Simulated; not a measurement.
Runs of the program on NiO2. The structure is monoclinic, space group C2/m (No. 12). The conventional cell has a = 4.875 Å, b = 2.814 Å, c = 4.802 Å, α = 90.00°, β = 109.55°, γ = 90.00°. Ni (site symmetry 2/m) is surrounded by 6 O at 1.92 to 1.95 Å. Around O (site symmetry m) lie 3 Ni at 1.92 to 1.95 Å.

```tsv
level	U	gap on the mesh (eV)	pressure (GPa)	moment (μB)	largest force (eV/Å)
PBEsol+U	Ni d U = 2 eV	(d)	-17.2	0.00	2.05
PBEsol+U	Ni d U = 8 eV	none	-3.5	0.00	1.08
PBEsol+U	Ni d U = 6 eV	(b)	-14.2	0.00	(a)
PBEsol+U	Ni d U = 4 eV	1.04	-16.8	0.00	(c)
PBEsol	-	0.68	-17.4	0.00	2.12
```

Alike in all rows: task density of states; potentials or basis all-electron LAPW, scalar-relativistic; spin collinear, ferromagnetic start; cell as given; k mesh 11 × 11 × 6; cutoff (eV) 417; smearing fermi-dirac 0.05 eV; basis error allowed 0.002 eV/atom.

**Question.** Fill in the values left out.

**Answer.** (a) 1.80; (b) 0.25; (c) 2.00; (d) 0.99.

Caveats: forces of over 1 eV/Å show positions far from the minimum, so gaps and moduli don't describe the material at rest; the starting moments weren't kept; the magnetic state may not be the lowest (some runs); U is the effective U less J, on atomic orbitals that reach past the spheres (some runs); an odd mesh through Γ misses points on the zone boundary, where band edges often lie (some runs).

A gap of «none» marks a metal or a gap under the smearing width.

Run times: 5 timed runs behind this (inputs of 3 atoms) took 18 s to 3.2 min of wall time each (median 29 s), on 4 threads of AMD EPYC 9R45 (Zen 5). Launch command: `dft run input.yaml --threads 4 --pin off --max-ram 12288MiB --backend cpu --events-out ev --progress --plain --runs-dir out`. The hosts were shared with other jobs. The program was a development build.
